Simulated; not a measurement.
## CaB2H8: do the settings matter for the field gradients?

Cell: a Materials Project structure (computed, not necessarily an observed phase), atoms as given.

Space group C2/c (No. 15); a = 7.4773, b = 8.8813, c = 7.7542 Å, β = 118.58°.

```csv
site,Wyckoff,site symmetry,x,y,z
Ca,4e,2,0.5000,0.1418,0.2500
B,8f,1,0.3083,0.1359,0.8310
H7,8f,1,0.2556,0.0308,0.7150
H11,8f,1,0.2096,0.1244,0.9207
H15,8f,1,0.5080,0.1357,0.5567
H19,8f,1,0.2732,0.2536,0.7387
```

One atom of each set is listed; the run and its k-mesh use a cell of 22 atoms with edges of 5.80, 5.80, 7.75 Å.

Reference run. The numbers come from a DFT calculation (PBE, plane waves and PAW, scalar-relativistic, 420 eV cutoff, Γ-centred 5×5×4 k-points, Fermi–Dirac smearing 0.02 eV).

**Question.** The input is changed as follows: `hamiltonian.xc`: pbe → lda; `scf.mixing.algorithm`: not typed → anderson; `scf.mixing.beta`: not typed → 0.5. What happens to V_zz (10²¹ V/m²) and η?

**Answer.** 

```json
{"site": "Ca", "V_zz reference": "1.28", "η reference": "0.38", "V_zz changed": "1.22", "η changed": "0.33"}
{"site": "B", "V_zz reference": "0.22", "η reference": "0.25", "V_zz changed": "0.22", "η changed": "0.25"}
{"site": "H7", "V_zz reference": "1.86", "η reference": "0.13", "V_zz changed": "1.86", "η changed": "0.12"}
{"site": "H11", "V_zz reference": "1.62", "η reference": "0.14", "V_zz changed": "1.62", "η changed": "0.13"}
{"site": "H15", "V_zz reference": "1.72", "η reference": "0.15", "V_zz changed": "1.73", "η changed": "0.14"}
{"site": "H19", "V_zz reference": "1.79", "η reference": "0.16", "V_zz changed": "1.79", "η changed": "0.15"}
```

The largest change of V_zz is on Ca, from 1.28 to 1.22. In per cent, |V_zz| changes by -5 on Ca, 0 on H (all sites that start above 0.5). SCF iterations: 6 and 8.

On the reference run: The lattice is static: at room temperature BH₄ may turn and average the couplings of its hydrogen.

Cost: two timed runs behind this (inputs of 22 atoms) took 16 s of wall time each, on one thread of Intel Xeon Platinum 8488C (Sapphire Rapids). Launch command: `dft run input.yaml --threads 1 --pin off --max-ram 2560MiB --backend cpu --events-out ev --progress --plain --runs-dir out`. The hosts were shared with other jobs. The program was a development build.
